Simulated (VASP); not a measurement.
Runs of VASP 6.6.1 on MgF2. It takes space group C2/m (No. 12, monoclinic). Conventional cell: a = 10.872 Å, b = 3.862 Å, c = 6.337 Å, α = 90.00°, β = 125.22°, γ = 90.00°. Mg (site symmetry m) is surrounded by 5 F at 1.87 to 2.01 Å. Around F (site symmetry m) lie 3 Mg at 1.98 to 2.01 Å. F (site symmetry 2/m) has 2 Mg at 1.87 Å as nearest neighbours. Around F (site symmetry 2/m) lie 2 Mg at 1.87 Å. The cell comes from a database or a generator and needn't be the stable form of this composition.

```csv
level,potentials or basis,k mesh,cutoff (eV),smearing,gap on the mesh (eV),pressure (GPa),largest force (eV/Å)
PBEsol,"VASP PAW PBE potentials, release 64 (Mg, F)",6 × 6 × 4,520,gaussian 0.5 eV,6.54,0.1,-
PBEsol,"VASP PAW PBE potentials, release 64 (Mg, F)",10 × 10 × 8,520,gaussian 0.02 eV,6.54,0.1,-
PBEsol,"VASP PAW PBE potentials, release 64 (Mg, F_h)",6 × 6 × 4,900,gaussian 0.02 eV,6.55,-0.4,(b)
r2SCAN,"VASP PAW PBE potentials, release 64 (Mg, F)",6 × 6 × 4,520,gaussian 0.02 eV,(a),-0.8,0.02
PBEsol,"VASP PAW PBE potentials, release 64 (Mg, F)",6 × 6 × 4,700,gaussian 0.02 eV,6.55,0.0,-
```

Alike in all rows: task single point; no spin polarisation; cell as given.

Question: Fill in the values left out.

Answer: (a) 7.31; (b) 0.01.

Caveats: the PAW data sets were made with another functional, which shifts forces and pressure a little; the cutoff is under 1.25 times the usual one of these potentials, so pressure, stress and relaxed cells hold a basis-set (Pulay) error (some runs).

A k mesh can miss the band edges.

Wall times with 6 atoms in the input: PBEsol single point (4 runs), 2.2 to 10 min each; r2SCAN single point, 14 min. They ran on one MPI rank of Intel Xeon Platinum 8259CL (Skylake/Cascade Lake). Launch command: `mpirun -np 1 vasp_std > vasp.out`. Each time covers all that its run computed. The hosts were shared, so the times are rough.
